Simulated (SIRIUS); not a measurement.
**CeO2 under changes of volume**

One of the cells (13.439 Å³/atom); the others are scaled copies at fixed shape and fractional positions:

```xyz
3
Lattice="0.0000 2.7216 2.7216 2.7216 0.0000 2.7216 2.7216 2.7216 0.0000" Properties=species:S:1:pos:R:3 pbc="T T T"
Ce    0.0000    0.0000    0.0000
O     4.0823    4.0823    4.0823
O     1.3608    1.3608    1.3608
```

| Property | Result |
| --- | --- |
| Program | SIRIUS 7.12.0 |
| Functional | PBE |
| Potentials or basis | all-electron FP-LAPW |
| Cutoff | 276 eV |
| Basis | apw+lo standard |
| k mesh | 9 × 9 × 9 |
| Occupations | fermi-dirac, width 0.05 eV |
| Spin | collinear spin, ferromagnetic start |
| Starting moments | [1.0, 0.0, 0.0] μB |

```csv
volume (Å³/atom),energy over the lowest point (meV/atom),gap on the mesh (eV)
12.385,66.85,2.26
12.648,?,?
12.912,18.76,2.14
13.439,0.21,2.02
13.702,0.00,1.96
13.966,5.16,1.90
```

**Question.** What does the run at 12.648 Å³/atom give?

**Answer.** Energy over the lowest point 38.72 meV/atom; gap on the mesh 2.20 eV.

Worked out: A Birch-Murnaghan fit of order 3 (a polynomial in V^(-2/3)) to the other rows has its minimum at 13.58 Å³/atom with B0 = V·E''(V) = 173 GPa and B' = 4.8. It gives 38.74 meV/atom at 12.648 Å³/atom, against the run's 38.72. A straight line through the other rows of the gap, of slope -2.99 eV per unit of ln V, gives 2.20 eV, against the run's 2.20.

Energies are extrapolated to zero smearing.

Caveats: the magnetic or orbital state may not be the lowest; spin-orbit coupling is left out, which moves the levels of the heavy elements; an odd mesh through Γ misses points on the zone boundary, where band edges often lie; without U or exact exchange the f levels are misplaced, which can shift volumes.

Time and hardware: 6 timed runs behind this (PBE equation of state; inputs of 3 atoms) needed 4.2 to 4.7 min of wall time each (median 4.5 min), on 2 threads of Arm Neoverse V1. The hosts were shared with other jobs.
